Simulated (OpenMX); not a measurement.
# SiO2 (Fddd) in OpenMX: reference runs

Aim: a first look at SiO2 with PBE, on the cell as given and on a disturbed one.

Program: OpenMX 3.8.5. These are calculated values, not measurements. Logs are shortened: lines on timing, memory, paths and dates and some standing lists are left out, and cuts for length are marked.

**1. The crystal as given**

Symmetry: Fddd, No. 70, orthorhombic system. Conventional cell: a = 4.719 Å, b = 9.433 Å, c = 14.726 Å, α = 90.00°, β = 90.00°, γ = 90.00°. Around Si (site symmetry 2) lie 4 O at 1.60 to 1.62 Å. Around O (site symmetry 2) lie 2 Si at 1.62 Å. O (site symmetry -1) is surrounded by 2 Si at 1.60 Å.

The cell comes from a database or a generator and needn't be the stable form of this composition.

**2. Single point, PBE**

SiO2.dat reads:

```
System.CurrrentDirectory             ./
System.Name                          SiO2
DATA.PATH                            ./DFT_DATA13
level.of.stdout                      1
level.of.fileout                     0
Species.Number                       2
<Definition.of.Atomic.Species
  Si  Si7.0-s2p2d1           Si_PBE13
  O   O6.0-s2p2d1            O_PBE13
Definition.of.Atomic.Species>

Atoms.Number                         12
Atoms.SpeciesAndCoordinates.Unit     FRAC
<Atoms.SpeciesAndCoordinates
    1  Si    0.9367689200    0.9367689200    0.5632310800   2.000  2.000
    2  Si    0.6867689200    0.6867689200    0.3132310800   2.000  2.000
    3  Si    0.3132310800    0.3132310800    0.6867689200   2.000  2.000
    4  Si    0.5632310800    0.5632310800    0.9367689200   2.000  2.000
    5  O     0.0634396000    0.4365604000    0.0634396000   3.000  3.000
    6  O     0.4365604000    0.0634396000    0.4365604000   3.000  3.000
    7  O     0.8134396000    0.1865604000    0.8134396000   3.000  3.000
    8  O     0.1865604000    0.8134396000    0.1865604000   3.000  3.000
    9  O     0.1250000000    0.6250000000    0.6250000000   3.000  3.000
   10  O     0.6250000000    0.6250000000    0.6250000000   3.000  3.000
   11  O     0.6250000000    0.6250000000    0.1250000000   3.000  3.000
   12  O     0.6250000000    0.1250000000    0.6250000000   3.000  3.000
Atoms.SpeciesAndCoordinates>

Atoms.UnitVectors.Unit               Ang
<Atoms.UnitVectors
     0.0000000000    4.7162571100    7.3627753715
     2.3595806657    0.0000000000    7.3627753715
     2.3595806657    4.7162571100    0.0000000000
Atoms.UnitVectors>

scf.XcType                           GGA-PBE
scf.SpinPolarization                 off
scf.ElectronicTemperature            580.226
scf.energycutoff                     400.0
scf.maxIter                          100
scf.EigenvalueSolver                 band
scf.Kgrid                            7 7 7
scf.Mixing.Type                      rmm-diisk
scf.Init.Mixing.Weight               0.05
scf.Min.Mixing.Weight                0.001
scf.Max.Mixing.Weight                0.3
scf.Mixing.History                   25
scf.Mixing.StartPulay                8
scf.criterion                        1.0e-8
scf.stress.tensor                    on
MD.Type                              nomd
```

Potentials or basis: OpenMX 2013 PBE set, Si7.0-s2p2d1, O6.0-s2p2d1, grid cutoff 400 Ry.

Command:

```
$ openmx SiO2.dat -nt 1 > SiO2.std
```

SiO2.out:

```text
Required cutoff energy (Ryd) for 3D-grids = 400.0000
      Used cutoff energy (Ryd) for 3D-grids = 403.1495, 403.1495, 403.1495
  Num. of grids of a-, b-, and c-axes = 49, 49, 49

  Num.Grid1.    49
  Num.Grid2.    49
  Num.Grid3.    49

  Cell_Volume =   1105.860525218229 (Bohr^3)
  GridVol     =      0.009399659370 (Bohr^3)
  Cell vectors (bohr) of the grid cell (gtv)
    gtv_a =  0.000000000000,  0.181886400604,  0.283951591175
    gtv_b =  0.090999202166,  0.000000000000,  0.283951591175
    gtv_c =  0.090999202166,  0.181886400604,  0.000000000000
    |gtv_a| =  0.337210867049
    |gtv_b| =  0.298176727673
    |gtv_c| =  0.203380228929

***********************************************************

***********************************************************
                  SCF history at MD= 1
***********************************************************

   SCF=   1  NormRD=  1.000000000000  Uele= -39.156730547503
   SCF=   2  NormRD=  4.312378936294  Uele= -38.456391789221
   SCF=   3  NormRD=  4.288608296255  Uele= -38.426368829885
   SCF=   4  NormRD=  2.182151676132  Uele= -35.773301573298
   SCF=   5  NormRD=  1.040402751504  Uele= -34.273829172484
   SCF=   6  NormRD=  0.696605767354  Uele= -33.903394608009
   SCF=   7  NormRD=  0.499828107888  Uele= -33.847120315006
   SCF=   8  NormRD=  0.356247305975  Uele= -33.864751817792
   SCF=   9  NormRD=  0.024184089076  Uele= -33.989350273945
   SCF=  10  NormRD=  0.005328787019  Uele= -33.957354862152
   SCF=  11  NormRD=  0.000649732154  Uele= -33.953303101458
   SCF=  12  NormRD=  0.000417942948  Uele= -33.953600826703
   SCF=  13  NormRD=  0.000082486071  Uele= -33.953594314621
   SCF=  14  NormRD=  0.000005706618  Uele= -33.953597945607
   SCF=  15  NormRD=  0.000003322542  Uele= -33.953595675996
   SCF=  16  NormRD=  0.000000413965  Uele= -33.953595530753
   SCF=  17  NormRD=  0.000000175218  Uele= -33.953595369750
   SCF=  18  NormRD=  0.000000041498  Uele= -33.953595327020
   SCF=  19  NormRD=  0.000000016356  Uele= -33.953595324431

***********************************************************
        Total energy (Hartree) at MD = 1
***********************************************************

  Uele.        -33.953595324431

  Ukin.        102.585665552413
  UH0.       -1892.619514658993
  UH1.           0.462979246892
  Una.        -124.873743215898
  Unl.          27.728023199772
  Uxc0.        -18.841539380804
  Uxc1.        -18.841539380804
  Ucore.      1777.122504040765
  Uhub.          0.000000000000
  Ucs.           0.000000000000
  Uzs.           0.000000000000
  Uzo.           0.000000000000
  Uef.           0.000000000000
  UvdW           0.000000000000
  Utot.       -147.277164596658

  Note:
[... 19 lines left out ...]
  (see also PRB 72, 045121(2005) for the energy contributions)

  Chemical potential (Hartree)      -0.156250000000

***********************************************************
           Eigenvalues (Hartree) of SCF KS-eq.
***********************************************************

   Chemical Potential (Hatree) =  -0.15625000000000
   Number of States            =  64.00000000000000
   Eigenvalues
              Up-spin           Down-spin

   kloop=0
   k1=  -0.42857 k2=  -0.42857 k3=  -0.42857

    1   -0.97622490079423  -0.97622490079423
    2   -0.96203116451677  -0.96203116451677
    3   -0.95401785867238  -0.95401785867238
    4   -0.93523153071396  -0.93523153071396
    5   -0.91860523057080  -0.91860523057080
    6   -0.91514121051192  -0.91514121051192
[... 30 lines left out ...]
   37    0.09267215508553   0.09267215508553
   38    0.10103797698249   0.10103797698249
   [... 118 higher levels ...]

   kloop=1
   k1=  -0.42857 k2=  -0.42857 k3=  -0.28571

    1   -0.98179882053246  -0.98179882053246
    2   -0.96899349794651  -0.96899349794651
    3   -0.94558358213100  -0.94558358213100
    4   -0.92953391669246  -0.92953391669246
    5   -0.91841126411692  -0.91841126411692
    6   -0.91576298705031  -0.91576298705031
[... 30 lines left out ...]
   37    0.08754657642057   0.08754657642057
   38    0.08972862308210   0.08972862308210
   [... 118 higher levels ...]

   [... 169 further k-points ...]

   kloop=171
   k1=   0.00000 k2=  -0.00000 k3=   0.00000

    1   -0.99258802591610  -0.99258802591610
    2   -0.95944766045435  -0.95944766045435
    3   -0.95695596811646  -0.95695596811646
    4   -0.91901939579565  -0.91901939579565
    5   -0.91725700265963  -0.91725700265963
    6   -0.91242347313247  -0.91242347313247
[... 30 lines left out ...]
   37    0.06008490764608   0.06008490764608
   38    0.09236364135124   0.09236364135124
   [... 118 higher levels ...]

***********************************************************
                   Mulliken populations
***********************************************************

  Total spin moment (muB)   0.000000000

                    Up spin      Down spin     Sum           Diff
      1   Si      1.462110087  1.462110087   2.924220174   0.000000000
      2   Si      1.462733892  1.462733892   2.925467784   0.000000000
      3   Si      1.462663971  1.462663971   2.925327942   0.000000000
      4   Si      1.462199926  1.462199926   2.924399852   0.000000000
      5    O      3.269497392  3.269497392   6.538994784   0.000000000
      6    O      3.269421636  3.269421636   6.538843272   0.000000000
      7    O      3.270099280  3.270099280   6.540198560   0.000000000
      8    O      3.270180922  3.270180922   6.540361843   0.000000000
      9    O      3.268018368  3.268018368   6.536036735   0.000000000
     10    O      3.268039960  3.268039960   6.536079920   0.000000000
     11    O      3.267740462  3.267740462   6.535480924   0.000000000
     12    O      3.267294105  3.267294105   6.534588209   0.000000000

 Sum of MulP: up   =    32.00000 down          =    32.00000
              total=    64.00000 ideal(neutral)=    64.00000

  Decomposed Mulliken populations

    1   Si          Up spin      Down spin     Sum           Diff
            multiple
  s           0    0.277698977  0.277698977   0.555397953   0.000000000
   sum over m      0.277698977  0.277698977   0.555397953   0.000000000
  s           1    0.050531437  0.050531437   0.101062875   0.000000000
   sum over m      0.050531437  0.050531437   0.101062875   0.000000000
   sum over m+mul  0.328230414  0.328230414   0.656460828   0.000000000
  px          0    0.193334930  0.193334930   0.386669860   0.000000000
  py          0    0.176787001  0.176787001   0.353574003   0.000000000
  pz          0    0.192937466  0.192937466   0.385874933   0.000000000
   sum over m      0.563059398  0.563059398   1.126118796   0.000000000
  px          1    0.034755880  0.034755880   0.069511760   0.000000000
  py          1    0.040818496  0.040818496   0.081636992   0.000000000
  pz          1    0.036266619  0.036266619   0.072533237   0.000000000
   sum over m      0.111840995  0.111840995   0.223681990   0.000000000
   sum over m+mul  0.674900393  0.674900393   1.349800785   0.000000000
  d3z^2-r^2   0    0.086362764  0.086362764   0.172725528   0.000000000
  dx^2-y^2    0    0.088238367  0.088238367   0.176476734   0.000000000
  dxy         0    0.092890909  0.092890909   0.185781818   0.000000000
  dxz         0    0.094962632  0.094962632   0.189925264   0.000000000
  dyz         0    0.096524609  0.096524609   0.193049217   0.000000000
   sum over m      0.458979280  0.458979280   0.917958561   0.000000000
   sum over m+mul  0.458979280  0.458979280   0.917958561   0.000000000

    2   Si          Up spin      Down spin     Sum           Diff
            multiple
  s           0    0.277658592  0.277658592   0.555317183   0.000000000
   sum over m      0.277658592  0.277658592   0.555317183   0.000000000
  s           1    0.050514408  0.050514408   0.101028816   0.000000000
   sum over m      0.050514408  0.050514408   0.101028816   0.000000000
   sum over m+mul  0.328173000  0.328173000   0.656346000   0.000000000
  px          0    0.194148477  0.194148477   0.388296954   0.000000000
  py          0    0.176381049  0.176381049   0.352762099   0.000000000
  pz          0    0.193025846  0.193025846   0.386051691   0.000000000
   sum over m      0.563555372  0.563555372   1.127110745   0.000000000
  px          1    0.034506127  0.034506127   0.069012254   0.000000000
  py          1    0.040962360  0.040962360   0.081924720   0.000000000
  pz          1    0.036349088  0.036349088   0.072698176   0.000000000
   sum over m      0.111817574  0.111817574   0.223635149   0.000000000
   sum over m+mul  0.675372947  0.675372947   1.350745893   0.000000000
  d3z^2-r^2   0    0.086546462  0.086546462   0.173092925   0.000000000
[... 223 lines left out ...]
   12    O          Up spin      Down spin     Sum           Diff
            multiple
  s           0    0.824919882  0.824919882   1.649839765   0.000000000
   sum over m      0.824919882  0.824919882   1.649839765   0.000000000
  s           1   -0.001001429 -0.001001429  -0.002002858   0.000000000
   sum over m     -0.001001429 -0.001001429  -0.002002858   0.000000000
   sum over m+mul  0.823918454  0.823918454   1.647836907   0.000000000
  px          0    0.840443669  0.840443669   1.680887339   0.000000000
  py          0    0.791555431  0.791555431   1.583110862   0.000000000
  pz          0    0.818341781  0.818341781   1.636683563   0.000000000
   sum over m      2.450340882  2.450340882   4.900681763   0.000000000
  px          1   -0.000385261 -0.000385261  -0.000770523   0.000000000
  py          1   -0.006354229 -0.006354229  -0.012708458   0.000000000
  pz          1   -0.001503929 -0.001503929  -0.003007859   0.000000000
   sum over m     -0.008243420 -0.008243420  -0.016486839   0.000000000
   sum over m+mul  2.442097462  2.442097462   4.884194924   0.000000000
  d3z^2-r^2   0   -0.000475985 -0.000475985  -0.000951970   0.000000000
  dx^2-y^2    0   -0.000011907 -0.000011907  -0.000023814   0.000000000
  dxy         0    0.000339498  0.000339498   0.000678997   0.000000000
  dxz         0    0.000218578  0.000218578   0.000437156   0.000000000
  dyz         0    0.001208004  0.001208004   0.002416008   0.000000000
   sum over m      0.001278189  0.001278189   0.002556378   0.000000000
   sum over m+mul  0.001278189  0.001278189   0.002556378   0.000000000

***********************************************************
       xyz-coordinates (Ang) and forces (Hartree/Bohr)
***********************************************************

<coordinates.forces
  12
    1    Si     3.53937   7.07439  13.79444  -0.000353578337 -0.000145693884  0.003340220145
    2    Si     2.35958   4.71626  10.11305   0.000323865516  0.000436248354  0.003697350033
    3    Si     2.35958   4.71626   4.61250   0.000349757065  0.000142127051 -0.002994655505
    4    Si     3.53937   7.07439   8.29389  -0.000327368841 -0.000437956724 -0.004043602340
    5     O     1.17979   0.59839   3.68139   0.000081302632  0.018614055978 -0.000116655267
    6     O     1.17979   4.11786   3.68139  -0.000546254950 -0.018764231163 -0.000354448449
    7     O     2.35958   7.67278   7.36278   0.000275180229  0.019247192026  0.000335129492
    8     O     2.35958   1.75973   7.36278   0.000256258877 -0.019204417844 -0.000043148653
    9     O     2.94948   3.53719   5.52208   0.000340981430 -0.000328193111  0.003613352707
   10     O     2.94948   5.89532   9.20347  -0.000000198100  0.000280165012 -0.003507371649
   11     O     1.76969   3.53719   9.20347  -0.000123110959 -0.000235956138 -0.003587772353
   12     O     1.76969   5.89532   5.52208  -0.000302751222  0.000367253811  0.003699140394
coordinates.forces>

***********************************************************
       Fractional coordinates of the final structure
***********************************************************

     1     Si     0.93676892000000   0.93676892000000   0.56323108000000
     2     Si     0.68676892000000   0.68676892000000   0.31323108000000
     3     Si     0.31323108000000   0.31323108000000   0.68676892000000
     4     Si     0.56323108000000   0.56323108000000   0.93676892000000
     5      O     0.06343960000000   0.43656040000000   0.06343960000000
     6      O     0.43656040000000   0.06343960000000   0.43656040000000
     7      O     0.81343960000000   0.18656040000000   0.81343960000000
     8      O     0.18656040000000   0.81343960000000   0.18656040000000
     9      O     0.12500000000000   0.62500000000000   0.62500000000000
    10      O     0.62500000000000   0.62500000000000   0.62500000000000
    11      O     0.62500000000000   0.62500000000000   0.12500000000000
    12      O     0.62500000000000   0.12500000000000   0.62500000000000
```

It took 3.6 min on 1 thread of AMD EPYC 9R45 (Zen 5), shared host; peak memory 1 GiB.

Results:

| Quantity | Value |
| --- | --- |
| Free energy | -4007.6158 eV |
| Pressure | 9.4 GPa |
| Largest force | 0.990 eV/Å |
| Band gap on the k mesh | 6.13 eV, direct |
| Mulliken charges | Si +1.08, +1.07; O -0.54, -0.53 e |

Forces in eV/Å, atoms in the order of the input:
```
Si  -0.018 -0.007  0.172
Si   0.017  0.022  0.190
Si   0.018  0.007 -0.154
Si  -0.017 -0.023 -0.208
O    0.004  0.957 -0.006
O   -0.028 -0.965 -0.018
O    0.014  0.990  0.017
O    0.013 -0.988 -0.002
O    0.018 -0.017  0.186
O    0.000  0.014 -0.180
O   -0.006 -0.012 -0.184
O   -0.016  0.019  0.190
```

Caveat: Mulliken charges move with the basis; an odd mesh through Γ misses points on the zone boundary, where band edges often lie; the basis of atomic orbitals isn't converged, which shifts pressures, moduli and gaps.

[end of part 1 of 2]
